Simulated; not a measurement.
**Fe3Co: a faulty run and its cure**

Someone meant to compute Fe3Co with PBEsol, plane waves and PAW and wrote this input.

```yaml
crystal:
  lattice:
    - [2.1291857, 0.0, 0.0]
    - [0.0, 2.1291857, 0.0]
    - [0.0, 0.0, 1.4963565387]
  atoms:
    - { symbol: Fe, position: [0.5, 0.5, 0.0], spin: 2.6 }
    - { symbol: Fe, position: [0.5, 0.0, 0.5], spin: 2.87 }
    - { symbol: Fe, position: [0.0, 0.5, 0.5], spin: 2.87 }
    - { symbol: Co, position: [0.0, 0.0, 0.0], spin: 1.99 }
basis:
  ecutwfc: 420
kpoints:
  mp_grid: { grid: [10, 10, 14] }
hamiltonian:
  xc: pbesol
scf:
  occupations: { method: gaussian, width: 0.1 }
  max_iter: 69
output:
  forces: true
  stress: true
  eigenvalues: true
  populations: true
magnetization:
  spin_polarized: true
```

Command:

```bash
dft run input.yaml --threads 1 --pin off --max-ram 2560MiB --backend cpu --events-out ev --progress --plain --runs-dir out
```

The program printed (HF is the Harris–Foulkes energy, dr2 the density residual in eV):

```text
Pseudopotential: Fe, paw, valence charge 16, recommended cutoff 420 eV (normal)
Pseudopotential: Co, paw, valence charge 17, recommended cutoff 420 eV (normal)
Crystal: 4 atoms, lattice volume = 6.784 Å³
Basis set: ecut = 420 eV, 137 PW (Γ), exchange–correlation on 30×30×24 points (8 copies of the dense FFT grid, shifted against one another)
Bands: 46, of which v1, the nominal top of the filled ones, is band 33 counted from 1 (32 counted from 0)
Symmetry: 16 space group operations
Space group: P4/mmm (ITA 123), of the structure as read, at distance tolerance 1.9e-5 Å
k-points: 168 of 1400
PAW frozen core: Fe, regenerated for the run's functional, and the local potential with it (the file was generated under x = pbe(κ = 0.804, μ = 0.2195), c = pbe(β = 0.0667))
PAW frozen core: Co, regenerated for the run's functional, and the local potential with it (the file was generated under x = pbe(κ = 0.804, μ = 0.2195), c = pbe(β = 0.0667))
Initial density: superposition of atomic densities
Starting moments: Σ|m| = 10.33 μB on 4 of 4 sites
SCF iter   1: HF=-17101.372255 eV  Δρ=1.73e0 (↑9.54e-1 ↓1.73e0) dr2=7.90e1  dr2_m=4.90e1  M=0.262 μB ∫|m|=0.262 μB
SCF iter   2: HF=-17362.401942 eV  Δρ=1.17e0 (↑6.43e-1 ↓1.17e0) dr2=3.30e1  dr2_m=2.41e1  M=0.261 μB ∫|m|=0.261 μB
SCF iter   3: HF=-17888.906627 eV  Δρ=2.73e-1 (↑2.10e-1 ↓2.73e-1) dr2=4.91e0  dr2_m=1.53e0  M=0.035 μB ∫|m|=0.035 μB
SCF iter   4: HF=-18003.593607 eV  Δρ=2.56e-1 (↑2.49e-1 ↓2.56e-1) dr2=9.72e0  dr2_m=1.25e-1  M=0.028 μB ∫|m|=0.028 μB
   ...
SCF iter  11: HF=-18038.460170 eV  Δρ=1.21e-4 (↑1.21e-4 ↓1.19e-4) dr2=1.78e-6  dr2_m=8.00e-10  M=-0.000 μB ∫|m|=0.000 μB
SCF iter  12: HF=-18038.460177 eV  Δρ=2.61e-5 (↑2.56e-5 ↓2.61e-5) dr2=7.43e-8  dr2_m=3.68e-11  M=-0.000 μB ∫|m|=0.000 μB
SCF iter  13: F=-18038.460177 eV  HF=-18038.460177 eV  Δρ=6.95e-6 (↑6.90e-6 ↓6.95e-6) dr2=6.30e-9  dr2_m=4.69e-13  M=-0.000 μB ∫|m|=0.000 μB
Error: refused after 13 iterations: one_centre_occupation = 2.01e0 (threshold 2.00e0); read on the Co atom at site 3 (counted from 0), in its partial waves of l = 1. The loop had accepted its state. The figure is how many electrons the atom's PAW partial-wave expansion lays in one spin orbital inside its sphere …
```

Question: What is the cause?
A. Lattice vectors converted from bohr twice
B. A cutoff far under the potentials' need
C. An atom left out of the cell, with fixed occupations
D. Plain mixing at a large step in a long cell
E. An atom listed twice

Answer: A. Every length is 0.529 of its true value, so the cell is crushed to 15 % of its volume. The cure is the vectors in angstrom.

Mended input, as a difference (which also takes the iteration limit of the reference run):

```diff
 crystal:
   lattice:
-    - [2.1291857, 0.0, 0.0]
-    - [0.0, 2.1291857, 0.0]
-    - [0.0, 0.0, 1.4963565387]
+    - [4.023579445, 0.0, 0.0]
+    - [0.0, 4.023579445, 0.0]
+    - [0.0, 0.0, 2.82770517]
   atoms:
-    - { symbol: Fe, position: [0.5, 0.5, 0.0], spin: 2.6 }
-    - { symbol: Fe, position: [0.5, 0.0, 0.5], spin: 2.87 }
-    - { symbol: Fe, position: [0.0, 0.5, 0.5], spin: 2.87 }
+    - { symbol: Fe, position: [0.5, 0.5, 0.0], spin: 2.49 }
+    - { symbol: Fe, position: [0.5, 0.0, 0.5], spin: 2.83 }
+    - { symbol: Fe, position: [0.0, 0.5, 0.5], spin: 2.83 }
 scf:
-  max_iter: 69
```

With the mended input the run converges and gives no gap, site moments (μB) Fe +2.37, Fe +2.61 (×2), Co +1.81.

Time of the mended run: 88 s on 1 thread of Arm Neoverse V1, with other jobs on the host, peak memory 0.81 GiB.